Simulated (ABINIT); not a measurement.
ZrO2:

```xyz
3
Lattice="0.0000 2.5451 2.5451 2.5451 0.0000 2.5451 2.5451 2.5451 0.0000" Properties=species:S:1:pos:R:3 pbc="T T T"
Zr    0.0000    0.0000    0.0000
O     3.8176    3.8176    3.8176
O     1.2725    1.2725    1.2725
```

Measurements of this composition are mostly on another form, of space group No. 14.

Base run:

| Property | Result |
| --- | --- |
| Program | ABINIT 10.8.3 (patched build) |
| Functional | r2SCAN |
| Potentials or basis | SG15 NC PBE v1.2 |
| Cutoff | 1361 eV |
| k mesh | 9 × 9 × 9 |
| Occupations | fermi-dirac, width 0.05 eV |
| Spin | no spin polarisation |

Its results: band gap on the k mesh 3.99 eV, indirect (least direct gap 4.46 eV); pressure -0.6 GPa.

Problem. The run is repeated on the same cell with these changes: potentials or basis from SG15 NC PBE v1.2 to PseudoDojo NC SR PBE v0.4.1 standard. What comes out?

Solution. Band gap on the k mesh 3.85 eV, indirect (least direct gap 4.36 eV); pressure -1.1 GPa.

Caveats: the potentials were made for another functional, which shifts forces and pressure; an odd mesh through Γ misses points on the zone boundary, where band edges often lie; a meta-GGA on potentials with a model core is unreliable (some runs).

Timing: of two timed runs behind this (r2SCAN single point; inputs of 3 atoms), the shorter took 35 s of wall time and the longer 2.1 min, on 4 MPI ranks of AMD EPYC 9R45 (Zen 5). Launch command: `mpirun --bind-to none -np 4 abinit run.abi > log 2>&1`. The hosts were shared with other jobs.
